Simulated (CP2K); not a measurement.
SnSb:

```
CELL_PARAMETERS angstrom
4.33456 0.00000 0.00000
2.16728 3.75384 0.00000
2.16728 1.25128 3.53916
ATOMIC_POSITIONS crystal
Sb 0.50000 0.50000 0.50000
Sn 0.00000 0.00000 0.00000
```

Measurements of this composition are mostly on another form, of space group No. 166.

Base run:

| Property | Result |
| --- | --- |
| Program | CP2K 2026.2 |
| Functional | PBE |
| Potentials or basis | POTENTIAL_UZH Sb GTH-PBE-q5, Sn GTH-PBE-q4; ccGRB-D basis |
| Density cutoff | 6123 eV |
| k mesh | 8 × 8 × 8 |
| Occupations | fermi-dirac, width 0.05 eV |
| Spin | no spin polarisation |

Its results: band gap on the k mesh none (metal or under the smearing width); pressure 3.5 GPa.

Problem. The run is repeated on the same cell with these changes: potentials or basis from POTENTIAL_UZH Sb GTH-PBE-q5, Sn GTH-PBE-q4; ccGRB-D basis to POTENTIAL_UZH Sb GTH-PBE-q5, Sn GTH-PBE-q4; TZVP-MOLOPT-PBE-GTH basis; basis sets from Sb ccGRB-D-q5, Sn ccGRB-D-q4 to Sb TZVP-MOLOPT-PBE-GTH-q5, Sn TZVP-MOLOPT-PBE-GTH-q4. What comes out?

Solution. Band gap on the k mesh none (metal or under the smearing width); pressure 2.6 GPa.

Caveats: the basis of atomic orbitals isn't converged, which shifts pressures, moduli and gaps.

Of two timed runs behind this (PBE single point; inputs of 2 atoms), the shorter needed 8.2 s of wall time and the longer 12 s, on one thread of AMD EPYC 9R45 (Zen 5). Launch command: `OMP_NUM_THREADS=1 cp2k.psmp -i snsb_scf.inp -o snsb_scf.out`. The hosts were shared with other jobs.
